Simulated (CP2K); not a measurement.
HfTe2:

```
Hf Te
1.0
     3.99240    0.00000    0.00000
    -1.99620    3.45752    0.00000
     0.00000    0.00000    7.03236
Hf Te
1 2
Cartesian
  0.0000 0.0000 0.0000
  1.9962 1.1525 5.2933
  0.0000 2.3050 1.7391
```

The cell is a database's computed one.

Base run:

* Program: CP2K 2026.2
* Functional: PBE
* Potentials or basis: GTH_POTENTIALS Hf GTH-PBE-q12, Te GTH-PBE-q6; DZVP-MOLOPT-SR-GTH basis
* Density cutoff: 6123 eV
* k mesh: 6 × 6 × 3
* Occupations: fermi-dirac, width 0.05 eV
* Spin: no spin polarisation
* Hubbard terms: Hf d U = 4.0 eV

Its results: band gap on the k mesh 0.36 eV, indirect (least direct gap 1.06 eV); largest force 0.380 eV/Å.

Q: The run is repeated on the same cell with these changes: hubbard terms from Hf d U = 4.0 eV to Hf d U = 8.0 eV. What comes out?

A: Band gap on the k mesh 0.86 eV, indirect (least direct gap 1.70 eV); largest force 0.542 eV/Å.

Caveats: this program's U acts on Mulliken populations of all basis functions of the shell, so it isn't the U of plane-wave codes; energies scatter by some meV and the pressure isn't listed; spin-orbit coupling is left out, which moves the levels of the heavy elements; an odd mesh through Γ misses points on the zone boundary, where band edges often lie; the basis of atomic orbitals isn't converged, which shifts pressures, moduli and gaps.

Cost: of two timed runs behind this (PBE+U single point; inputs of 3 atoms), the shorter needed 26 s of wall time and the longer 27 s, on one thread of Intel Xeon 6975P-C (Granite Rapids). Launch command: `OMP_NUM_THREADS=1 cp2k.psmp -i hfte2_scf.inp -o hfte2_scf.out`. The hosts were shared with other jobs, which can slow a run.
